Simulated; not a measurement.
NbTe2:

```
Te Nb
1.0
     3.72046    0.00000    0.00000
    -1.86023    3.22202    0.00000
     0.00000    0.00000    7.14827
Te Nb
2 1
Direct
  0.33333 0.66667 0.25437
  0.66667 0.33333 0.74563
  0.00000 0.00000 0.00000
```

Measurements of this composition are mostly on another form, of space group No. 12.

| Property | Result |
| --- | --- |
| Program | unnamed code |
| Task | relaxation of cell and atoms |
| Functional | r2SCAN |
| Dispersion | rVV10 |
| Potentials or basis | built-in PAW |
| Cutoff | 500 eV (not typed: the program's choice for these potentials) |
| k mesh | 8 × 8 × 4 |
| Occupations | fermi-dirac, width 0.05 eV |
| Spin | no spin polarisation |

At the start: volume 28.56 Å³/atom.

**Question.** Where does the relaxation end?

**Answer.** It ends after 6 steps and the volume is 27.01 Å³/atom (-5.4 %); space group P-3m1 (No. 164, to 0.05 Å).

Step by step:
| step | energy change (eV) | largest force (eV/Å) | volume (Å³) |
| --- | --- | --- | --- |
| 1 | 0.0000 | 0.0511 | 85.69 |
| 2 | -0.0184 | 0.0844 | 82.84 |
| 3 | -0.0233 | 0.0632 | 80.45 |
| 4 | -0.0237 | 0.0474 | 80.91 |
| 5 | -0.0240 | 0.0006 | 81.04 |
| 6 | -0.0232 | 0.0005 | 81.04 |

Final structure:
```cif
data_structure
_symmetry_space_group_name_H-M 'P 1'
_symmetry_Int_Tables_number 1
_cell_length_a 3.6908
_cell_length_b 3.6908
_cell_length_c 6.8700
_cell_angle_alpha 90.000
_cell_angle_beta 90.000
_cell_angle_gamma 120.000
_cell_volume 81.04
loop_
_atom_site_label
_atom_site_type_symbol
_atom_site_fract_x
_atom_site_fract_y
_atom_site_fract_z
_atom_site_occupancy
Te1 Te 0.33333 0.66667 0.26426 1
Te2 Te 0.66667 0.33333 0.73574 1
Nb1 Nb 0.00000 0.00000 0.00000 1
```

Caveat: the plane-wave basis is chosen anew once the cell has moved, so the energies of steps on either side of that aren't comparable; the PAW data sets come from PBE, with cores solved anew for the run's functional, which leaves a small shift of forces and pressure.

Timing: the run behind this (3 atoms in its input) took 65 s of wall time on 2 threads of Arm Neoverse V1, with a peak memory of 0.67 GiB. Launch command: `dft run input.yaml --threads 2 --pin off --max-ram 5632MiB --backend cpu --events-out ev --progress --plain --runs-dir out`. The host was shared, so the time is rough. The program was a development build.
